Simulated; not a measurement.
**Si3N4: a single-point run**

The task is a single point on Si3N4 that gives the gradients at the nuclei.

Method: DFT, PBE, plane-wave PAW, default files, scalar-relativistic.

**1. The system as given**

Symmetry: P31c, No. 159, trigonal system. The conventional cell has a = 7.766 Å, b = 7.766 Å, c = 5.630 Å, α = 90.00°, β = 90.00°, γ = 120.00°. Around Si (site symmetry 1) lie 4 N at 1.69 to 1.76 Å. Si (site symmetry 1) has 4 N at 1.68 to 1.79 Å as nearest neighbours. Around N (site symmetry 3) lie 3 Si at 1.75 Å. Around N (site symmetry 1) lie 3 Si at 1.69 to 1.76 Å. Around N (site symmetry 1) lie 3 Si at 1.68 to 1.79 Å.

Coordinates:

```
Si N
1.0
     7.76600    0.00000    0.00000
    -3.88300    6.72555    0.00000
     0.00000    0.00000    5.62970
Si N
12 16
Direct
  0.07810 0.50710 0.67640
  0.49290 0.57100 0.67640
  0.42900 0.92190 0.67640
  0.50710 0.07810 0.17640
  0.57100 0.49290 0.17640
  0.92190 0.42900 0.17640
  0.25300 0.16790 0.46000
  0.83210 0.08510 0.46000
  0.91490 0.74700 0.46000
  0.16790 0.25300 0.96000
  0.08510 0.83210 0.96000
  0.74700 0.91490 0.96000
  0.00000 0.00000 0.50000
  0.00000 0.00000 0.00000
  0.33333 0.66667 0.63000
  0.66667 0.33333 0.13000
  0.65300 0.61150 0.45250
  0.38850 0.04150 0.45250
  0.95850 0.34700 0.45250
  0.61150 0.65300 0.95250
  0.04150 0.38850 0.95250
  0.34700 0.95850 0.95250
  0.31600 0.31910 0.72050
  0.68090 0.99690 0.72050
  0.00310 0.68400 0.72050
  0.31910 0.31600 0.22050
  0.99690 0.68090 0.22050
  0.68400 0.00310 0.22050
```

**2. The calculation**

input.yaml reads:

```yaml
crystal:
  lattice:
    - [7.766, 0.0, 0.0]
    - [-3.883, 6.7255532858, 0.0]
    - [0.0, 0.0, 5.6297]
  atoms:
    - { symbol: Si, position: [0.0781, 0.5071, 0.6764] }
    - { symbol: Si, position: [0.4929, 0.571, 0.6764] }
    - { symbol: Si, position: [0.429, 0.9219, 0.6764] }
    - { symbol: Si, position: [0.5071, 0.0781, 0.1764] }
    - { symbol: Si, position: [0.571, 0.4929, 0.1764] }
    - { symbol: Si, position: [0.9219, 0.429, 0.1764] }
    - { symbol: Si, position: [0.253, 0.1679, 0.46] }
    - { symbol: Si, position: [0.8321, 0.0851, 0.46] }
    - { symbol: Si, position: [0.9149, 0.747, 0.46] }
    - { symbol: Si, position: [0.1679, 0.253, 0.96] }
    - { symbol: Si, position: [0.0851, 0.8321, 0.96] }
    - { symbol: Si, position: [0.747, 0.9149, 0.96] }
    - { symbol: "N", position: [0.0, 0.0, 0.5] }
    - { symbol: "N", position: [0.0, 0.0, 0.0] }
    - { symbol: "N", position: [0.3333333333, 0.6666666667, 0.63] }
    - { symbol: "N", position: [0.6666666667, 0.3333333333, 0.13] }
    - { symbol: "N", position: [0.653, 0.6115, 0.4525] }
    - { symbol: "N", position: [0.3885, 0.0415, 0.4525] }
    - { symbol: "N", position: [0.9585, 0.347, 0.4525] }
    - { symbol: "N", position: [0.6115, 0.653, 0.9525] }
    - { symbol: "N", position: [0.0415, 0.3885, 0.9525] }
    - { symbol: "N", position: [0.347, 0.9585, 0.9525] }
    - { symbol: "N", position: [0.316, 0.3191, 0.7205] }
    - { symbol: "N", position: [0.6809, 0.9969, 0.7205] }
    - { symbol: "N", position: [0.0031, 0.684, 0.7205] }
    - { symbol: "N", position: [0.3191, 0.316, 0.2205] }
    - { symbol: "N", position: [0.9969, 0.6809, 0.2205] }
    - { symbol: "N", position: [0.684, 0.0031, 0.2205] }
kpoints:
  mp_grid: { grid: [4, 4, 5] }
scf:
  occupations: { method: fermi_dirac, width: 0.02 }
  convergence: { dr2_threshold: 1.0e-16 }
  max_iter: 75
hamiltonian:
  xc: pbe
  pseudopotentials: { kind: paw }
output:
  forces: true
  stress: true
  populations: true
  efg:
    quadrupole_moments_barn: { "N": 0.02044 }
    contact_densities: true
```

Launch:

```console
> dft run input.yaml --threads 1 --pin off --max-ram 2560MiB --backend cpu --events-out ev --progress --plain --runs-dir out
```

Q: Will this input give a usable result? If not, why, and what should change?

The run converged and reported no error. It gives a largest force of 2.2 eV/Å, which is large; a structure far from rest gives such values too, whatever the setting.

The suspect setting: scf.convergence.dr2_threshold is 1.0e-16. What could go wrong: threshold needlessly tight. Once met, so tight a threshold does no harm; it costs cycles.

The test: delete scf.convergence.dr2_threshold (the default then holds).

Timing: of two timed runs behind this (inputs of 28 atoms), the shorter took 70 s of wall time and the longer 95 s, on one thread of Arm Neoverse V1. The hosts were shared, so the times are rough. The program was a development build.
